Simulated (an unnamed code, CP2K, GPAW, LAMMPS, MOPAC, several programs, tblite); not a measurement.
**Many methods on one cell: GaAs (P6_3mc)**

GaAs (P6_3mc) from a database structure, relaxed with r2SCAN in the unnamed code, was computed with several methods. The symmetry is P6_3mc (No. 186, hexagonal); a = 3.995 Å, c = 6.583 Å in the conventional setting, 22.75 Å³ an atom. Ga is surrounded by 4 As at 2.45–2.46 Å; As is surrounded by 4 Ga at 2.45–2.46 Å. Calculated for a static, non-magnetic cell.

Space group P6_3mc (No. 186). a = 3.995 Å, b = 3.995 Å, c = 6.583 Å, α = 90.00°, β = 90.00°, γ = 120.00°
```tsv
atom	site	symmetry	x	y	z
Ga	2b	3m.	0.3333	0.6667	0.0000
As	2b	3m.	0.3333	0.6667	0.3740
```

Gaps and times are for a single point on this cell; volume and bulk modulus come from each method's own relaxation or energy curve at fixed shape, which is too stiff where a cell has free coordinates or axes. Times are rough, from shared hosts (Arm Neoverse V1), and each method has its own mesh and cell size. A double dagger marks a value from a curve with shape and coordinates held. PM6 (MOPAC), PM7 (MOPAC), GFN1-xTB (tblite), GFN2-xTB (tblite) treat a cluster of cells at its zone centre, which samples few k points: where these miss a band edge, the gap comes out too large for that reason alone. Gaps from k meshes are read at a limited set of points (mesh, symmetry points, PBE's band edges), so each method's own least gap may be somewhat smaller. Force fields have no electrons; where one was fitted to this phase, its volume and modulus reflect the fit. xTB and the PM methods were fitted mostly to molecules, and can miss a solid's gap by electronvolts. Minimal bases can be far off for gaps. GLLB-SC's gap includes the derivative discontinuity. d marks a direct gap, i an indirect one (no mark: not told apart), a dash a value that wasn't computed or didn't pass its checks.

```
                              method              kind  gap (eV)  own volume (Å³/atom)  bulk modulus (GPa)  atoms computed  processor time
             GaAs.bop.table (LAMMPS)       force field         –                 22.71                 75‡               4               –
light PBE (260 eV and a coarse mesh)  light plane-wave    0.43 d                     –                   –               4             3 s
                   GFN1-xTB (tblite)     tight binding      0.55                     –                   –              72               –
                   GFN2-xTB (tblite)     tight binding      2.74                     –                   –              72               –
                      PBE/SZV (CP2K)       small basis    0.74 d                24.77‡                 62‡               4               –
                         PM7 (MOPAC)    semi-empirical      5.41                22.56‡                116‡              72               –
                                 PBE         semilocal    0.47 d                 23.68                 59‡               4            20 s
              PBE/single zeta (GPAW)       small basis    0.44 d                     –                   –               4               –
                     PBE/DZVP (CP2K)       small basis    0.44 d                24.06‡                 59‡               4               –
                      GLLB-SC (GPAW)   model potential      0.97                     –                   –               4               –
                              r2SCAN         semilocal    0.97 d                 22.75                 72‡               4            49 s
                         PM6 (MOPAC)    semi-empirical      2.64                     –                   –              72               –
```

Against r2SCAN (0.97 eV) and with closed or daggered gaps left aside, the nearest gap at the points sampled is that of GLLB-SC (GPAW) (0.00 eV) and the farthest that of PM7 (MOPAC) (+4.44 eV). r2SCAN is only a yardstick of convenience: semilocal gaps usually lie below measured ones, which GLLB-SC and hybrids aim to mend.

Volumes against r2SCAN's: GaAs.bop.table (LAMMPS) -0.1 %, PBE +4.1 %.

Spin-orbit coupling is left out.
